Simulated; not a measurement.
Stress against strain in LuPd3

```yaml
crystal:
  lattice:
    - [4.02900, 0.00000, 0.00000]
    - [0.00000, 4.02900, 0.00000]
    - [0.00000, 0.00000, 4.02900]
  atoms:
    - { symbol: Lu, position: [0.00000, 0.00000, 0.00000] }
    - { symbol: Pd, position: [0.00000, 0.50000, 0.50000] }
    - { symbol: Pd, position: [0.50000, 0.00000, 0.50000] }
    - { symbol: Pd, position: [0.50000, 0.50000, 0.00000] }
```

Atoms are numbered in the order listed.

The geometry is COD entry 1523562, unchecked; take it as a test cell.

Spin polarisation is left out, and whether a magnetic state lies lower isn't shown here.

No spin–orbit coupling, which matters for the heavy atoms here.

The calculation used DFT, LDA, all-electron LAPW, scalar-relativistic.

Numerical set-up: a Γ-centred 10×10×10 k mesh, Fermi–Dirac smearing of 0.05 eV, basis error target 1 meV/atom, no spin polarisation.

The strain is applied along the Cartesian axes of the cell as listed (the other components stay zero). Fractional coordinates are held (clamped ions).

σ is the change of stress from the unstrained cell, whose pressure is -6.44 GPa (positive in compression); in σ tension is positive, so slopes are stress–strain coefficients at that pressure. In a metal the k mesh adds noise.

Only quantities that a quadratic follows smoothly over the whole series are listed; rougher ones are left out.

| εzz | σzz (GPa) | σxx (GPa) |
| --- | --- | --- |
| -0.0200 | -4.09 | -2.53 |
| -0.0100 | -1.97 | -1.22 |
| 0.0000 | 0.00 | 0.00 |
| 0.0200 | 3.55 | 2.21 |

Task: Fit the series and read off the stiffness at zero strain.

Result: Least-squares fits y = p0 + p1 x + p2 x² to the rows give σzz (GPa): p1 = 191, p2 = -680; σxx (GPa): p1 = 118, p2 = -400. So C11 = 191 GPa and C12 = 118 GPa, which gives B = (C11 + 2 C12)/3 = 142 GPa.

Task: One run, at εzz = 0.0100, is withheld. Predict its row.

Result: The fits give 1.84, 1.15; the run gave 1.84, 1.14.

Run times: 5 timed runs behind this (inputs of 4 atoms) needed 3.1 to 7 min of wall time each (median 4.2 min), on one thread of AMD EPYC 7R43 (Zen 3) or Arm Neoverse V1. Launch command: `dft run input.yaml --threads 1 --pin off --max-ram 4096MiB --backend cpu --events-out ev --progress --plain --runs-dir out`. The hosts were shared, and the program was a development build.
